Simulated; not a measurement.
**CaF2 with iodine replacing F: gradients before and after relaxing the atoms**

Start: a supercell of CaF2 (fluorite type, Fm-3m) built from a Materials Project structure (computed, not necessarily an observed phase), with all atoms left at the host's positions.

Space group F-43m (No. 216); a = 11.0321 Å.

| site | Wyckoff | site symmetry | x | y | z |
| --- | --- | --- | --- | --- | --- |
| Ca1 | 16e | .3m | 0.3750 | 0.1250 | 0.3750 |
| Ca4 | 16e | .3m | 0.8750 | 0.8750 | 0.6250 |
| I | 4d | -43m | 0.7500 | 0.7500 | 0.7500 |
| F10 | 24f | 2.mm | 0.0000 | 0.7500 | 0.0000 |
| F16 | 4c | -43m | 0.2500 | 0.2500 | 0.2500 |
| F17 | 4a | -43m | 0.5000 | 0.0000 | 0.5000 |
| F18 | 24g | 2.mm | 0.7500 | 0.0000 | 0.7500 |
| F24 | 4b | -43m | 0.0000 | 0.5000 | 0.0000 |

One atom of each set is listed; the run and its k-mesh use a cell of 24 atoms with edges of 7.80, 7.80, 7.80 Å.

Method: Kohn–Sham DFT, PBE, plane waves and PAW, scalar-relativistic, 420 eV cutoff, Γ-centred 3×3×3 k-points, Fermi–Dirac smearing 0.01 eV.

The largest force at the start is 6.9 eV/Å. Relaxing the ions at fixed cell moves them by 0.260 Å at most (atom 4, Ca) and 0.136 Å rms. End positions:

Ca1 (0.3732, 0.1268, 0.3732)
Ca4 (0.8886, 0.8886, 0.6114)
I (0.7500, 0.7500, 0.7500)
F10 (0.0000, 0.7446, 0.0000)
F16 (0.2500, 0.2500, 0.2500)
F17 (0.5000, 0.0000, 0.5000)
F18 (0.7500, 0.0142, 0.7500)
F24 (0.0000, 0.5000, 0.0000)

```tsv
site	moved (Å)	first shell before	first shell after	V_zz before (10²¹ V/m²)	η before
Ca1	0.034	8 F at 2.39 Å	8 F at 2.29–2.43 Å	-0.007	0.00
Ca4	0.260	7 F at 2.39 Å, 1 I at 2.39 Å	4 F at 2.13–2.28 Å, 1 I at 2.65 Å; also 3 F at 2.57 Å	-2.89	0.00
I	0.000	4 Ca at 2.39 Å	4 Ca at 2.65 Å	0.00	–
F10	0.059	4 Ca at 2.39 Å	4 Ca at 2.28–2.43 Å	-0.19	0.43
F18	0.157	4 Ca at 2.39 Å	4 Ca at 2.29–2.57 Å	-0.39	0.43
```

Problem. How do the gradients change?

Solution. 

| site | V_zz after | η after | change of V_zz |
| --- | --- | --- | --- |
| Ca1 | -0.039 | 0.00 | -0.03 |
| Ca4 | -2.87 | 0.00 | +0.02 |
| I | 0.00 | – | 0.00 |
| F10 | 1.05 | 0.31 | +1.24 |
| F18 | -1.82 | 0.38 | -1.43 |

The largest change of V_zz is on F18, from -0.39 to -1.82. Small gradients that grow severalfold: F10 (-0.19 to 1.05). In per cent, |V_zz| changes by -1 on Ca (all sites that start above 0.5). On F18 V_xx and V_yy change places (or their axes turn by over 50°), so the two values of η hide a larger change. V_zz changes sign on F10 (same axis). Other sites without a gradient aren't listed.

The defect repeats with the cell of 24 atoms, so it feels its images: sites between two images don't show the values beside a lone defect, and zeros or small values of η there can come from the images' arrangement. Without spin–orbit coupling the gradients at and beside I can be off by some per cent, at some sites by more.
Before: The cell keeps the host's lattice, where the PBE pressure is 13 GPa. The neighbours have not yet relaxed around the defect (largest force 6.9 eV/Å), so the values at and beside it are those of a strained start, not of the defect in a real crystal.
After: The relaxation keeps the site symmetry -43m of the start, so the impurity can't leave its site; a start off the site could end lower. The cell keeps the host's lattice, where the PBE pressure is 10 GPa.

Cost: of two timed runs behind this (inputs of 24 atoms), the shorter took 29 s of wall time and the longer 60 s, on one thread of Intel Xeon Platinum 8488C (Sapphire Rapids). Launch command: `dft run input.yaml --threads 1 --pin off --max-ram 2560MiB --backend cpu --events-out ev --progress --plain --runs-dir out`. The machines were shared with other jobs. The program was a development build.
